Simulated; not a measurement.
The system is CaCd.

```
Cd Ca
1.0
     3.80926    0.00000    0.00000
     0.00000    3.80926    0.00000
     0.00000    0.00000    3.80926
Cd Ca
1 1
Direct
  0.50000 0.50000 0.50000
  0.00000 0.00000 0.00000
```

The cell comes from a database or a generator and needn't be the stable form of this composition.

```yaml
Program: an electronic-structure code
Task: single point
Functional: PBE
Potentials_or_basis: built-in PAW
Cutoff: "420 eV (not typed: the program's choice for these potentials)"
k_mesh: 7 × 7 × 7
Occupations: fermi-dirac, width 0.05 eV
Spin: no spin polarisation
```

On this cell: pressure 1.0 GPa; largest force zero by symmetry; band gap on the k mesh none (metal or under the smearing width).

The same run follows on a disturbed copy (atoms moved at random, drawn with an rms of 0.05 Å):

```xyz
2
Lattice="3.8093 0.0000 0.0000 0.0000 3.8093 0.0000 0.0000 0.0000 3.8093" Properties=species:S:1:pos:R:3 pbc="T T T"
Cd    1.8743    1.8947    1.8984
Ca   -0.0280    0.0458   -0.0014
```

Question: What does the disturbed cell give?

Answer: The energy (extrapolated to zero smearing) moves by +1.8 meV/atom; pressure 1.1 GPa; largest force 0.131 eV/Å; band gap on the k mesh none (metal or under the smearing width).

Forces in eV/Å, atoms in the order of the input:
```
Cd   0.005  0.130  0.011
Ca  -0.005 -0.130 -0.011
```

Of two timed runs behind this (PBE single point; inputs of 2 atoms), the shorter took 0.6 s of wall time and the longer 7.9 s, on 2 threads of Arm Neoverse V2. Launch command: `dft run input.yaml --threads 2 --pin off --max-ram 5120MiB --backend cpu --events-out ev --progress --plain --runs-dir out`. The hosts were shared, and the program was a development build.
